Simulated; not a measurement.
# Debugging a calculation of TaO$_{2}$

The input below was meant for crystalline TaO$_{2}$, with r2SCAN, plane waves and PAW.

```yaml
crystal:
  lattice:
    - [5.007146, 0.0, 0.0]
    - [0.0, 5.007146, 0.0]
    - [0.0, 0.0, 2.876101]
  atoms:
    - { symbol: Ta, position: [0.0, 0.0, 0.5] }
    - { symbol: Ta, position: [0.5, 0.5, 0.0] }
    - { symbol: O, position: [0.714724, 0.285276, 0.5] }
    - { symbol: O, position: [0.285276, 0.714724, 0.5] }
    - { symbol: O, position: [0.214724, 0.214724, 0.0] }
    - { symbol: O, position: [0.785276, 0.785276, 0.0] }
basis:
  ecutwfc: 500
kpoints:
  mp_grid: { grid: [1, 1, 1] }
hamiltonian:
  xc: r2scan
scf:
  occupations: { method: gaussian, width: 0.1 }
output:
  forces: true
  stress: true
  eigenvalues: true
```

Command:

```bash
dft run input.yaml --threads 1 --pin off --max-ram 2560MiB --backend cpu --events-out ev --progress --plain --runs-dir out
```

Output, shortened (HF is the Harris–Foulkes energy, dr2 the density residual in eV):

```text
Pseudopotential: Ta, paw, valence charge 13, recommended cutoff 500 eV (meta_gga)
Pseudopotential: O, paw, valence charge 6, recommended cutoff 500 eV (meta_gga)
Crystal: 6 atoms, lattice volume = 72.108 Å³
Basis set: ecut = 500 eV, 1815 PW (Γ), exchange–correlation on 160×160×96 points (64 copies of the dense FFT grid, shifted against one another)
Bands: 31, of which v1, the nominal top of the filled ones, is band 25 counted from 1 (24 counted from 0)
Symmetry: 16 space group operations
Space group: P42/mnm (ITA 136), of the structure as read, at distance tolerance 4.2e-5 Å
k-points: 1
PAW frozen core: Ta, regenerated for the run's functional (the file was generated under x = pbe(κ = 0.804, μ = 0.2195), c = pbe(β = 0.0667))
PAW frozen core: O, regenerated for the run's functional (the file was generated under x = pbe(κ = 0.804, μ = 0.2195), c = pbe(β = 0.0667))
Initial density: superposition of atomic densities, corrected by the library's trained network
SCF iter   1: HF=-22163.509175 eV  Δρ=6.75e-2  dr2=2.87e0  dr2_τ=8.93e-1
SCF iter   2: HF=-22163.035034 eV  Δρ=2.78e-2  dr2=3.40e-1  dr2_τ=7.91e-2
SCF iter   3: HF=-22163.036786 eV  Δρ=7.28e-3  dr2=2.52e-2  dr2_τ=4.25e-3
automatic band count: iteration 3 solves 30 bands in place of 31: the levels show a gap, and the empty bands left out lie too high to hold charge; the band table lists the bands solved (type scf.n_extra_bands for more)
SCF iter   4: HF=-22163.042408 eV  Δρ=1.75e-3  dr2=1.32e-3  dr2_τ=1.66e-4
SCF iter   5: HF=-22163.043223 eV  Δρ=6.53e-4  dr2=1.01e-4  dr2_τ=1.01e-5
SCF iter   6: HF=-22163.043497 eV  Δρ=1.40e-4  dr2=3.59e-6  dr2_τ=6.05e-7
SCF iter   7: HF=-22163.043521 eV  Δρ=2.30e-5  dr2=1.84e-7  dr2_τ=2.06e-8
SCF iter   8: F=-22163.043521 eV  HF=-22163.043521 eV  Δρ=3.75e-6  dr2=3.17e-9  dr2_τ=1.89e-9
SCF 1 converged in 8 iterations: F = -22163.043521 eV  dr2 = 3.17e-9
SCF converged after 8 iterations
Free energy (F): -22163.043521 eV
E sigma→0 (E₀):  -22163.039591 eV
Entropy (-TS):   -0.007860 eV (-1.310 meV/atom)
Fermi energy:    11.670139 eV
--- Forces (eV/Å), atoms counted from 1 ---
  atom   1  Ta    -0.00000000    -0.00000000     0.00000000
  atom   2  Ta    -0.00000000     0.00000000     0.00000000
  atom   3  O     -2.80412597     2.80412597     0.00000000
  atom   4  O      2.80412597    -2.80412597     0.00000000
  atom   5  O     -2.80412597    -2.80412597     0.00000000
  atom   6  O      2.80412597     2.80412597     0.00000000
--- Stress (GPa, compression-positive) ---
       -8.213665       0.000000       0.000000
        0.000000      -8.213665       0.000000
        0.000000       0.000000      44.389933
  P = ⅓ Tr σ = 9.3209 GPa (93.209 kbar)
```

**Question.** Which fault does the input hold?
A. A Hubbard U on a shell that the atom lacks
B. One k-point for a metal
C. A cutoff far under the potentials' need
D. A relaxation cut at too few steps
E. A Hubbard U on a species that isn't in the cell

**Answer.** B. One point can't sample a Fermi surface. The cure is a converged mesh.

Mended input, as a difference:

```diff
 kpoints:
-  mp_grid: { grid: [1, 1, 1] }
+  mp_grid: { grid: [8, 8, 12] }
```

Result of the mended run: a pressure of -6.82 GPa, a largest force of 0.040 eV/Å, no gap. The faulty run's energy lay 1.06 eV per atom higher.

The mended run took 43 s on 1 thread of Oxide Virtual Turin-like Processor (Zen 5) (shared host), peak memory 0.68 GiB.